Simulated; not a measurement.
## Yb3SnO under changes of volume

One of the cells (22.631 Å³/atom); the others are scaled copies at fixed shape and fractional positions:

```
Yb Sn O
1.0
     4.83683    0.00000    0.00000
     0.00000    4.83683    0.00000
     0.00000    0.00000    4.83683
Yb Sn O
3 1 1
Direct
  0.50000 0.50000 0.00000
  0.50000 0.00000 0.50000
  0.00000 0.50000 0.50000
  0.00000 0.00000 0.00000
  0.50000 0.50000 0.50000
```

- Program: an electronic-structure code
- Functional: PBE
- Potentials or basis: built-in PAW
- Cutoff: 420 eV (not typed: the program's choice for these potentials)
- k mesh: 6 × 6 × 6
- Occupations: fermi-dirac, width 0.05 eV
- Spin: collinear spin, ferromagnetic start
- Starting moments: [1.0, 1.0, 1.0, 0.0, 0.0] μB

```tsv
volume (Å³/atom)	energy over the lowest point (meV/atom)	pressure (GPa)
21.274	?	?
21.726	1.34	1.1
22.179	0.00	-0.2
22.631	2.15	-1.4
23.084	7.48	-2.4
23.537	15.57	-3.3
23.989	26.25	-4.2
```

Task: What does the run at 21.274 Å³/atom give?

Result: Energy over the lowest point 6.63 meV/atom; pressure 2.6 GPa.

Worked out: A Birch-Murnaghan fit of order 3 (a polynomial in V^(-2/3)) to the other rows has its minimum at 22.12 Å³/atom with B0 = V·E''(V) = 61 GPa and B' = 4.2. It gives 6.54 meV/atom at 21.274 Å³/atom, against the run's 6.63, and -dE/dV = 2.6 GPa, against 2.6.

Energies are extrapolated to zero smearing.

Caveats: without U or exact exchange the f levels are misplaced, which can shift volumes; the starting moments weren't kept.

Run times: 7 timed runs behind this (PBE single point; inputs of 5 atoms) took 14 to 20 s of wall time each (median 17 s), on 2 threads of Intel Xeon at 2.7 GHz. Launch command: `dft run input.yaml --threads 2 --pin off --max-ram 5120MiB --backend cpu --events-out ev --progress --plain --runs-dir out`. The hosts were shared, and the program was a development build.
